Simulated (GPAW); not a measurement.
The system is BP.

```
P B
1.0
    -0.03947    2.31587    2.28362
     2.25502   -0.00944    2.25359
     2.22457    2.25538    0.02101
P B
1 1
Cartesian
  3.3301 3.4214 3.4187
  0.0000 0.0000 0.0000
```

The cell isn't the ideal one: cell strained at random at fixed volume.

```yaml
Program: GPAW 26.7.0
Task: relaxation of cell and atoms
Functional: BLYP
Potentials_or_basis: PAW data sets generated in the run's folder for this functional
Cutoff: 700 eV
Basis: pw
k_mesh: 5 × 5 × 5
Occupations: fermi-dirac, width 0.05 eV
Spin: no spin polarisation
```

At the start: pressure 6.8 GPa; volume 11.68 Å³/atom.

Question: How do energy, volume and symmetry change on relaxing?

Answer: Over 7 steps the energy falls by 22.0 meV/atom and the volume is 12.17 Å³/atom (+4.2 %); space group F-43m (No. 216, to 0.05 Å).

The path:
```tsv
step	energy change (eV)	largest force (eV/Å)	pressure (GPa)	volume (Å³)
1	0.0000	0.2345	6.77	23.36
2	-0.0187	0.0451	4.82	23.61
3	-0.0415	0.1844	0.37	24.27
4	-0.0432	0.1196	-0.34	24.38
5	-0.0438	0.0244	-0.51	24.41
6	-0.0440	0.0123	-0.35	24.38
7	-0.0440	0.0232	-0.12	24.35
```

Final structure:
```
P B
1.0
    -0.00041    2.30237    2.29973
     2.29964   -0.00009    2.29942
     2.29932    2.30182    0.00022
P B
1 1
Direct
  0.75019 0.75003 0.74982
  0.99981 0.99997 0.00018
```

Caveat: the k mesh is coarse (spacing up to 0.49 Å⁻¹), so the values aren't converged; the cutoff is short for stress and forces, so pressures can be off by a GPa or more; the real-space grid changes only in steps as the cell moves.

The BLYP cell relaxation behind this (2 atoms in its input) took 56 s of wall time on one thread of Arm Neoverse V2. The host was shared, so the time is rough.
